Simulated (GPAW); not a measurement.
An input for GPAW 26.7.0 (PrSn3):

File run.py:

```python
from ase.eos import EquationOfState
from ase.io import Trajectory, read
from ase.units import GPa
from gpaw import GPAW, PW

atoms = read('PrSn3.xyz')
atoms.set_initial_magnetic_moments([2.0, 0.0, 0.0, 0.0])

traj = Trajectory('eos.traj', 'w')
volumes, energies = [], []
for x in [0.94, 0.96, 0.98, 1.0, 1.02, 1.04, 1.06]:
    a = atoms.copy()
    a.set_cell(atoms.cell * x**(1 / 3), scale_atoms=True)
    calc = GPAW(mode=PW(1600),
                xc='LDA',
                kpts={'size': (4, 4, 4), 'gamma': True},
                occupations={'name': 'fermi-dirac', 'width': 0.05},
                setups='hgh',
                nbands=-20,
                convergence={'density': 1e-05, 'energy': 1e-05},
                maxiter=150,
                txt=f'eos-{x:.2f}.txt')
    a.calc = calc
    energies.append(a.get_potential_energy(force_consistent=True))
    volumes.append(a.get_volume())
    p = -a.get_stress()[:3].mean() / GPa
    calc.write(f'eos-{x:.2f}.gpw')
    traj.write(a)
    print(f'{x:.2f} {volumes[-1]:10.4f} A^3 {energies[-1]:14.6f} eV {p:9.3f} GPa', flush=True)

v0, e0, B = EquationOfState(volumes, energies, eos='birchmurnaghan').fit()
print(f'V0 = {v0:.4f} A^3, E0 = {e0:.6f} eV, B0 = {B / GPa:.2f} GPa')
```

Contents of PrSn3.xyz:

```xyz
4
Lattice="4.7160000000 0.0000000000 0.0000000000 0.0000000000 4.7160000000 0.0000000000 0.0000000000 0.0000000000 4.7160000000" Properties=species:S:1:pos:R:3 pbc="T T T"
Pr     0.0000000000      0.0000000000      0.0000000000
Sn     2.3580000000      2.3580000000      0.0000000000
Sn     2.3580000000      0.0000000000      2.3580000000
Sn     0.0000000000      2.3580000000      2.3580000000
```

Potentials or basis: HGH pseudopotentials, pw.

Command:

```bash
$ OMP_NUM_THREADS=1 python run.py
```

Question: What does the program do with it?

Answer: The run stopped without a result. It printed:

Output:

```text
__  _  _
 | _ |_)|_||  |
 |__||  | ||/\| - 26.7.0

Input parameters:
  mode=PW(ecut=1600.0),
  convergence={'density': 1e-05, 'energy': 1e-05},
  kpts=MonkhorstPack(size=(4, 4, 4), gamma=True),
  maxiter=150,
  nbands=-20,
  occupations=Occupations(name='fermi-dirac', width=0.05),
  setups={'default': 'hgh'},
  xc=XC(name='LDA')
```

On the terminal:

```text
Traceback (most recent call last):
  File "run.py", line 24, in <module>
  File "ase/atoms.py", line 1968, in get_potential_energy
  File "new/ase_interface.py", line 292, in get_potential_energy
  File "new/ase_interface.py", line 215, in calculate_property
  File "new/ase_interface.py", line 153, in iconverge
  File "new/ase_interface.py", line 258, in create_new_calculation
  File "new/calculation.py", line 158, in from_parameters
  File "new/calculation.py", line 135, in __init__
  File "dft.py", line 987, in create_dft_calculation_components
  File "dft.py", line 973, in dft_component_builder
  File "dft.py", line 136, in dft_components_builder
  File "pw/builder.py", line 37, in __init__
  File "pwfd/builder.py", line 20, in __init__
  File "new/builder.py", line 96, in __init__
  File "setup.py", line 1323, in __init__
  File "setup.py", line 50, in create_setup
KeyError: 'Pr'
```

Time and hardware: the LDA equation of state behind this (4 atoms in its input) lasted 0.82 s of wall time on one thread of Arm Neoverse V1. The host was shared with other jobs.
